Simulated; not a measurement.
Input and command of a calculation (plane waves; scalar-relativistic PAW potentials unless the input names others):

```yaml
crystal:
  lattice:
    - [0.0, 3.0047641534, 3.0047641534]
    - [3.0047641534, 0.0, 3.0047641534]
    - [3.0047641534, 3.0047641534, 0.0]
  atoms:
    - { symbol: ga, position: [0.0, 0.0, 0.0] }
    - { symbol: Sb, position: [0.75, 0.75, 0.75] }
basis:
  ecutwfc: 420
kpoints:
  mp_grid: { grid: [12, 12, 12] }
hamiltonian:
  xc: lda
scf:
  occupations: { method: fermi_dirac, width: 0.15 }
  max_iter: 75
output:
  forces: true
  eigenvalues: true
  stress: true
```

```bash
dft run input.yaml --threads 1 --pin off --max-ram 3072MiB --backend cpu --events-out ev --progress --plain --runs-dir out
```

Q: What will the program do with this input?

A: The program refuses it, because of an unknown element (crystal.atoms[0].symbol: "Ga" → "ga"). With the sound run's settings it is accepted.

Abridged log:
```
Error: YAML parse error: error: line 7 column 17: `ga` is not an element symbol (H … Og, case-exact)
 --> <input>:7:17
  |
5 |     - [3.0047641534, 3.0047641534, 0.0]
6 |   atoms:
7 |     - { symbol: ga, position: [0.0, 0.0, 0.0] }
  |                 ^ `ga` is not an element symbol (H … Og, case-exact)
8 |     - { symbol: Sb, position: [0.75, 0.75, 0.75] }
9 | basis:
  |
```